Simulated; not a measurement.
## NbRu: moving Ru off its site

NbRu, P4/mmm, a = 3.000 Å, c = 3.380 Å (as given, not relaxed at this level: 4.6 GPa). The structure is a COD entry; whether it is the stable form wasn't checked. The program: PBEsol, PAW, 420 eV, Γ-centred 16×16×14 mesh on 2 atoms, Gaussian smearing 0.15 eV; no spin polarisation.

```
Nb Ru
1.0
     3.00000    0.00000    0.00000
     0.00000    3.00000    0.00000
     0.00000    0.00000    3.38000
Nb Ru
1 1
Direct
  0.00000 0.00000 0.00000
  0.50000 0.50000 0.50000
```

Atom 2 (Ru) moves by x along the unit vector (1.000, 0.000, 0.000), with its periodic images; all else is held. y is the free energy of the cell over the start, F the force along the path summed over the moved atoms. Symmetry makes y even in x.

```
  x (Å) y (meV) F (eV/Å)
-0.5000    579.1      2.45
-0.2500    148.9      1.16
 0.0000      0.0      0.00
 0.0625      9.7     -0.31
 0.1250     38.5     -0.60
 0.1875     85.0     -0.88
 0.3125    229.7     -1.43
 0.3750    326.5     -1.67
 0.4375        ?         ?
```

**Question.** Fit y = c2 x² + c4 x⁴ to the energies of the other rows, give the force constant, and predict energy and force of the missing row.

**Answer.** Least squares on the rows shown. y = 2373.8 x² − 240.13 x⁴. The force constant is 2 c2 = 4.75 eV/Å², for the cell as given, at 4.6 GPa (for all images moving together, not for a lone atom). The force −dy/dx at the missing row is -2.00 eV/Å (computed -2.00). With a term in x⁶ added, the coefficient of x² becomes 2472, 4 % more, which shows how far this figure hangs on the form. At x = 0.4375 the fit asked for gives 445.6 meV. The run gave 440.3 meV, so the fit is 5.3 meV too high, a small miss on the scale of the series.

Timing: 9 of the runs behind this (PBEsol single point; inputs of 2 atoms) took 11 to 34 s of wall time each (median 24 s), on one thread of Arm Neoverse V2. Launch command: `dft run input.yaml --threads 1 --pin off --max-ram 2560MiB --backend cpu --events-out ev --progress --plain --runs-dir out`. The hosts were shared with other jobs. The program was a development build.
